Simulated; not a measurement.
# NbAl3 (I4/mmm): further runs

Runs on NbAl3. Level: r2SCAN. Tasks: single point, equation of state.

All numbers are computed with an electronic-structure code; they aren't measurements. Logs are shortened: lines on timing, memory, paths and dates and some standing lists are left out, and cuts for length are marked.

## Step 1: The crystal as given

The structure is tetragonal, space group I4/mmm (No. 139). Conventional cell: a = 3.834 Å, b = 3.834 Å, c = 8.585 Å, α = 90.00°, β = 90.00°, γ = 90.00°. Nb (site symmetry 4/mmm) has 12 Al at 2.71 to 2.88 Å as nearest neighbours. Al (site symmetry -4m2) has 8 Al at 2.71 to 2.88 Å and 4 Nb at 2.88 Å as nearest neighbours. Around Al (site symmetry 4/mmm) lie 4 Nb at 2.71 Å and 8 Al at 2.88 Å.

The cell comes from a database or a generator and needn't be the stable form of this composition.

## Step 2: Single point, r2SCAN, 14.83 Å³/atom (volume scaled by 0.94)

The input, input.yaml:

```yaml
crystal:
  lattice:
    - [-1.8778498417, 1.8778498417, 4.2048247388]
    - [1.8778498417, -1.8778498417, 4.2048247388]
    - [1.8778498417, 1.8778498417, -4.2048247388]
  atoms:
    - { symbol: Nb, position: [0.0, 0.0, 0.0] }
    - { symbol: Al, position: [0.25, 0.75, 0.5] }
    - { symbol: Al, position: [0.75, 0.25, 0.5] }
    - { symbol: Al, position: [0.5, 0.5, 0.0] }
hamiltonian:
  xc: r2scan
  pseudopotentials: { kind: paw }
kpoints:
  mp_grid: { grid: [10, 10, 10] }
scf:
  occupations: { method: fermi_dirac, width: 0.05 }
output:
  forces: true
  stress: true
  eigenvalues: true
  write_density: true
  write_potential: true
  elf: true
  volumetric_format: npy
```

Potentials or basis: built-in PAW.

Run with:

```sh
dft run input.yaml --threads 2 --pin off --max-ram 5632MiB --backend cpu --events-out ev --progress --plain --runs-dir out
```

What it wrote:

```text
Warning: RAYON_NUM_THREADS=2 ignored (pool sized by the plan → 2); use --threads N
Engine: dft, x86_64-unknown-linux-gnu
Pseudopotentials: kind: paw
Pseudopotential: Nb, paw, valence charge 13, recommended cutoff 500 eV (meta_gga), Nb.paw
Pseudopotential: Al, paw, valence charge 3, recommended cutoff 500 eV (meta_gga), Al.paw
Functional definition: r2SCAN
  parameter k0 = 0.174
  parameter k1 = 0.065
  parameter a1 = 4.9479
  exchange = r2scan_x(k0 = k0, k1 = k1, a1 = a1)
  correlation = r2scan_c
Crystal: 4 atoms, lattice volume = 59.310 Å³
Basis set: ecut = 500 eV, 1531 PW (Γ), exchange–correlation on 160×160×160 points (64 copies of the dense FFT grid, shifted against one another)
Bands: 15, of which v1, the nominal top of the filled ones, is band 11 counted from 1 (10 counted from 0)
Symmetry: 16 space group operations
Space group: I4/mmm (ITA 139), of the structure as read, at distance tolerance 3.9e-5 Å
k-points: 102 of 1000
Non-local potential: Nb, projectors of the file, l = 0: 3, l = 1: 2, l = 2: 2, l = 3: 1
Non-local potential: Al, projectors of the file, l = 0: 2, l = 1: 2, l = 2: 1
PAW form: soft (Blöchl's): semilocal exchange-correlation on the pseudo side does not see the compensation charge
PAW frozen core: Nb, regenerated for the run's functional (the file was generated under x = pbe(κ = 0.804, μ = 0.2195149727645171), c = pbe(β = 0.06672455060314922))
PAW frozen core: Al, regenerated for the run's functional (the file was generated under x = pbe(κ = 0.804, μ = 0.2195149727645171), c = pbe(β = 0.06672455060314922))
PAW one-centre angular grid: Nb, 590 points (default); XC on 160 Gauss nodes
PAW one-centre angular grid: Al, 302 points (default); XC on 160 Gauss nodes
Initial density: superposition of atomic densities (neutral atoms: chi_scale 0, normalization atom), corrected by the library's trained network
Initial wavefunctions: pseudopotential atomic-orbital guess
Functional: x = r2scan, c = r2scan; τ floored in thin density (d = 2e-4 eV/Å³)
SCF iter   1: F=—  HF=-6186.652071 eV  |F-HF|=—  |Δ(HF+E_count)|=         —  Δρ=5.86e-3  dr2=1.35e-2  dr2_τ=3.72e-2  ethr=1.77e-3  ⟨swp⟩=6.0  Hψ=8976  notcnv=0
preconditioner: auto → Kerker (q_TF=auto, 2.313 Å⁻¹)  [metal: Δε(μ)=0.070 eV  Ē_g=6.616 eV  σ=0.050 eV  W_gap=0.34  n_scr=10 (ndim 8)  ℏωp=18.0 eV  f_vac=0.000  D(μ)=0.33/eV (n_scr^D=0)]
SCF iter   2: F=—  HF=-6186.686379 eV  |F-HF|=—  |Δ(HF+E_count)|=   3.43e-2  Δρ=3.76e-3  dr2=6.49e-3  dr2_τ=1.72e-4  ethr=6.14e-5  ⟨swp⟩=2.0  Hψ=3468  notcnv=0
SCF iter   3: F=—  HF=-6186.685033 eV  |F-HF|=—  |Δ(HF+E_count)|=   1.35e-3  Δρ=4.78e-4  dr2=7.86e-5  dr2_τ=1.89e-5  ethr=2.95e-5  ⟨swp⟩=2.9  Hψ=2829  notcnv=0
SCF iter   4: F=—  HF=-6186.685084 eV  |F-HF|=—  |Δ(HF+E_count)|=   5.11e-5  Δρ=1.77e-4  dr2=3.02e-5  dr2_τ=2.07e-6  ethr=3.57e-7  ⟨swp⟩=2.0  Hψ=2237  notcnv=0
SCF iter   5: F=—  HF=-6186.685075 eV  |F-HF|=—  |Δ(HF+E_count)|=   8.22e-6  Δρ=4.88e-5  dr2=2.01e-6  dr2_τ=4.76e-7  ethr=1.37e-7  ⟨swp⟩=2.0  Hψ=2174  notcnv=0
SCF iter   6: F=-6186.685075 eV  HF=-6186.685075 eV  |F-HF|=5.78e-9  |Δ(HF+E_count)|=   3.57e-7  Δρ=1.02e-5  dr2=4.43e-8  dr2_τ=2.95e-9  ethr=4.55e-10  ⟨swp⟩=6.0  Hψ=9430  notcnv=0
SCF 1 converged in 6 iterations: F = -6186.685075 eV  dr2 = 4.43e-8
SCF converged after 6 iterations
Free energy (F): -6186.685075 eV
Harris-Foulkes:  -6186.685075 eV  (|F-HF|=5.78e-9)
Internal energy: -6186.682132 eV  (E = F + TS)
E sigma→0 (E₀):  -6186.683604 eV
Entropy (-TS):   -0.002943 eV (-0.736 meV/atom)
Fermi energy:    12.202816 eV
--- Per-component energies (eV) ---
  E_band       = -90.628001
  E_kinetic    = 472.109737
  E_local      = -1078.325544  (includes V_loc(G=0)·N_el)
  E_nonlocal   = 150.439849
  E_hartree    = 400.943931
  E_xc         = -283.944625
  E_vxc        = -335.711821  (∫ρ·V_xc dr)
  E_paw        = -4510.984157  (= ΣΔE_a)
  E_vpaw       = -119.732024  (= ΣTr[D̂ρ^β])
  E_aug_tail   = 0.000002  (compensation charges beyond the density's cutoff)
  E_vtau       = 18.702630  (kinetic-family band-sum trace: ∫τ·v_τ [+ j·A + Jᵃ·Aᵃ] dr)
  E_ewald      = -1336.548572
  E_core_change = -0.372755  (= ΣΔE_core)
  E_smearing   = -0.002943  (= −TS)
  E_closure    = -0.000000  (closes the sum)
  Σ components = -6186.685075   (vs F -6186.685075, Δ=0.00e0)
--- Forces (eV/Å), atoms counted from 1 ---
  atom   1  Nb     0.00000000     0.00000000    -0.00000000
  atom   2  Al     0.00000000     0.00000000     0.00000000
  atom   3  Al     0.00000000    -0.00000000     0.00000000
  atom   4  Al     0.00000000     0.00000000     0.00000000
  max |Σ_I F_I| component: 6.94e-18 eV/Å
--- Stress (GPa, compression-positive) ---
        9.640314       0.000000      -0.000000
        0.000000       9.640314       0.000000
        0.000000       0.000000       8.911927
  P = ⅓ Tr σ = 9.3975 GPa (93.975 kbar)
--- Band table (eV; the first three rows and the last of 102) ---
  k-point 0: bands = ["-43.9205", "-19.4190", "-19.4190", "-19.2901", "0.8336", "8.1574", "9.0550", "9.2588", "9.8527", "9.8527", "12.2356", "14.0242", "14.0242", "14.4887", "14.8364"]
  k-point 1: bands = ["-43.9196", "-19.4286", "-19.4269", "-19.2886", "1.0785", "8.3747", "8.5305", "9.2121", "9.3088", "10.4474", "11.2894", "14.1443", "14.2857", "14.3601", "15.5840"]
  k-point 2: bands = ["-43.9173", "-19.4526", "-19.4476", "-19.2849", "1.7894", "7.9892", "8.3037", "8.9133", "9.1468", "9.7685", "10.8730", "14.0151", "14.6587", "14.7730", "16.5392"]
  k-point 101: bands = ["-43.9202", "-19.4201", "-19.4201", "-19.3045", "2.8308", "3.5090", "8.7458", "11.0206", "11.0206", "11.0886", "12.0632", "12.0632", "12.4307", "15.5312", "18.1639"]
```

Run time: 2.9 s. Hardware: 2 threads of AMD EPYC 9R45 (Zen 5), shared host; peak memory 0.73 GiB.

What came out:

```
Free energy            : -6186.6851 eV
Pressure               : 9.4 GPa
Band gap on the k mesh : none (metal or under the smearing width)
```

Caveat: the PAW data sets come from PBE, with cores solved anew for the run's functional, which leaves a small shift of forces and pressure.

## Step 3: Single point, r2SCAN, 15.14 Å³/atom (volume scaled by 0.96)

Edit input.yaml of step 2 so:

```diff
@@ -2,5 +2,5 @@
   lattice:
-    - [-1.8778498417, 1.8778498417, 4.2048247388]
-    - [1.8778498417, -1.8778498417, 4.2048247388]
-    - [1.8778498417, 1.8778498417, -4.2048247388]
+    - [-1.8910745721, 1.8910745721, 4.2344371563]
+    - [1.8910745721, -1.8910745721, 4.2344371563]
+    - [1.8910745721, 1.8910745721, -4.2344371563]
   atoms:
@@ -21,5 +21 @@
   eigenvalues: true
-  write_density: true
-  write_potential: true
-  elf: true
-  volumetric_format: npy
```

Potentials or basis: built-in PAW.

Run with:

```sh
dft run input.yaml --threads 2 --pin off --max-ram 5632MiB --backend cpu --events-out ev --progress --plain --runs-dir out
```

Run time: 2.9 s. Hardware: 2 threads of AMD EPYC 9R45 (Zen 5), shared host; peak memory 0.73 GiB.

It converged, with:

* Free energy: -6186.7451 eV
* Pressure: 5.9 GPa
* Band gap on the k mesh: none (metal or under the smearing width)

Caveat: the PAW data sets come from PBE, with cores solved anew for the run's functional, which leaves a small shift of forces and pressure.

## Step 4: Single point, r2SCAN, 15.46 Å³/atom (volume scaled by 0.98)

Edit input.yaml of step 3 so:

```diff
@@ -2,5 +2,5 @@
   lattice:
-    - [-1.8910745721, 1.8910745721, 4.2344371563]
-    - [1.8910745721, -1.8910745721, 4.2344371563]
-    - [1.8910745721, 1.8910745721, -4.2344371563]
+    - [-1.9041168778, 1.9041168778, 4.263641094]
+    - [1.9041168778, -1.9041168778, 4.263641094]
+    - [1.9041168778, 1.9041168778, -4.263641094]
   atoms:
```

Run with:

```sh
dft run input.yaml --threads 2 --pin off --max-ram 5632MiB --backend cpu --events-out ev --progress --plain --runs-dir out
```

It took 2.9 s on 2 threads of AMD EPYC 9R45 (Zen 5), shared host; peak memory 0.73 GiB.

The run converged. Its results:

```
Free energy            : -6186.7790 eV
Pressure               : 2.7 GPa
Band gap on the k mesh : none (metal or under the smearing width)
```

Caveat: the PAW data sets come from PBE, with cores solved anew for the run's functional, which leaves a small shift of forces and pressure.

## Step 5: Single point, r2SCAN, 15.77 Å³/atom

Edit input.yaml of step 4 so:

```diff
@@ -2,5 +2,5 @@
   lattice:
-    - [-1.9041168778, 1.9041168778, 4.263641094]
-    - [1.9041168778, -1.9041168778, 4.263641094]
-    - [1.9041168778, 1.9041168778, -4.263641094]
+    - [-1.9169829227, 1.9169829227, 4.2924503537]
+    - [1.9169829227, -1.9169829227, 4.2924503537]
+    - [1.9169829227, 1.9169829227, -4.2924503537]
   atoms:
```

Run with:

```sh
dft run input.yaml --threads 2 --pin off --max-ram 5632MiB --backend cpu --events-out ev --progress --plain --runs-dir out
```

It took 2.6 s on 2 threads of AMD EPYC 9R45 (Zen 5), shared host; peak memory 0.74 GiB.

It converged, with:

```yaml
Free_energy: -6186.7892 eV
Pressure: -0.1 GPa
Band_gap_on_the_k_mesh: none (metal or under the smearing width)
```

Caveat: the PAW data sets come from PBE, with cores solved anew for the run's functional, which leaves a small shift of forces and pressure.

## Step 6: Single point, r2SCAN, 16.09 Å³/atom (volume scaled by 1.02)

Edit input.yaml of step 5 so:

```diff
@@ -2,5 +2,5 @@
   lattice:
-    - [-1.9169829227, 1.9169829227, 4.2924503537]
-    - [1.9169829227, -1.9169829227, 4.2924503537]
-    - [1.9169829227, 1.9169829227, -4.2924503537]
+    - [-1.9296785438, 1.9296785438, 4.3208780057]
+    - [1.9296785438, -1.9296785438, 4.3208780057]
+    - [1.9296785438, 1.9296785438, -4.3208780057]
   atoms:
@@ -21 +21,5 @@
   eigenvalues: true
+  write_density: true
+  write_potential: true
+  elf: true
+  volumetric_format: npy
```

Potentials or basis: built-in PAW.

Run with:

```sh
dft run input.yaml --threads 2 --pin off --max-ram 5632MiB --backend cpu --events-out ev --progress --plain --runs-dir out
```

Wall time 3.1 s (2 threads of AMD EPYC 9R45 (Zen 5), shared host); peak memory 0.74 GiB.

Results (log left out):

| Quantity | Value |
| --- | --- |
| Free energy | -6186.7780 eV |
| Pressure | -2.7 GPa |
| Band gap on the k mesh | none (metal or under the smearing width) |

Caveat: the PAW data sets come from PBE, with cores solved anew for the run's functional, which leaves a small shift of forces and pressure.

## Step 7: Single point, r2SCAN, 16.40 Å³/atom (volume scaled by 1.04)

Edit input.yaml of step 6 so:

```diff
@@ -2,5 +2,5 @@
   lattice:
-    - [-1.9296785438, 1.9296785438, 4.3208780057]
-    - [1.9296785438, -1.9296785438, 4.3208780057]
-    - [1.9296785438, 1.9296785438, -4.3208780057]
+    - [-1.9422092751, 1.9422092751, 4.3489364413]
+    - [1.9422092751, -1.9422092751, 4.3489364413]
+    - [1.9422092751, 1.9422092751, -4.3489364413]
   atoms:
@@ -21,5 +21 @@
   eigenvalues: true
-  write_density: true
-  write_potential: true
-  elf: true
-  volumetric_format: npy
```

Run with:

```sh
dft run input.yaml --threads 2 --pin off --max-ram 5632MiB --backend cpu --events-out ev --progress --plain --runs-dir out
```

Wall time 2.5 s (2 threads of AMD EPYC 9R45 (Zen 5), shared host); peak memory 0.73 GiB.

It converged, with:

| Quantity | Value |
| --- | --- |
| Free energy | -6186.7474 eV |
| Pressure | -5.0 GPa |
| Band gap on the k mesh | none (metal or under the smearing width) |

Caveat: the PAW data sets come from PBE, with cores solved anew for the run's functional, which leaves a small shift of forces and pressure.

## Step 8: Single point, r2SCAN, 16.72 Å³/atom (volume scaled by 1.06)

Edit input.yaml of step 7 so:

```diff
@@ -2,5 +2,5 @@
   lattice:
-    - [-1.9422092751, 1.9422092751, 4.3489364413]
-    - [1.9422092751, -1.9422092751, 4.3489364413]
-    - [1.9422092751, 1.9422092751, -4.3489364413]
+    - [-1.9545803683, 1.9545803683, 4.3766374202]
+    - [1.9545803683, -1.9545803683, 4.3766374202]
+    - [1.9545803683, 1.9545803683, -4.3766374202]
   atoms:
@@ -21 +21,5 @@
   eigenvalues: true
+  write_density: true
+  write_potential: true
+  elf: true
+  volumetric_format: npy
```

Run with:

```sh
dft run input.yaml --threads 2 --pin off --max-ram 5632MiB --backend cpu --events-out ev --progress --plain --runs-dir out
```

Wall time 3.1 s (2 threads of AMD EPYC 9R45 (Zen 5), shared host); peak memory 0.74 GiB.

The run converged. Its results:

* Free energy: -6186.6993 eV
* Pressure: -7.1 GPa
* Band gap on the k mesh: none (metal or under the smearing width)

Caveat: the PAW data sets come from PBE, with cores solved anew for the run's functional, which leaves a small shift of forces and pressure.

## Step 9: Equation of state, r2SCAN

Potentials or basis: built-in PAW.

No new run: the results of the series are fitted here.

What came out:

| Property | Result |
| --- | --- |
| Equilibrium volume | 15.76 Å³/atom |
| Bulk modulus at fixed shape and positions | 136 GPa |
| Pressure derivative of the bulk modulus | 4.0 |

Energy against volume, from the lowest point:
```tsv
volume (Å³/atom)	energy (meV/atom)
14.828	26.03
15.143	11.02
15.459	2.55
15.774	0.00
16.089	2.80
16.405	10.45
16.720	22.47
```

Caveat: the cell was scaled at fixed shape and fractional positions, which overstates the stiffness of a crystal with free parameters, most of all of layers and chains; the PAW data sets were made with another functional, which shifts forces and pressure a little.
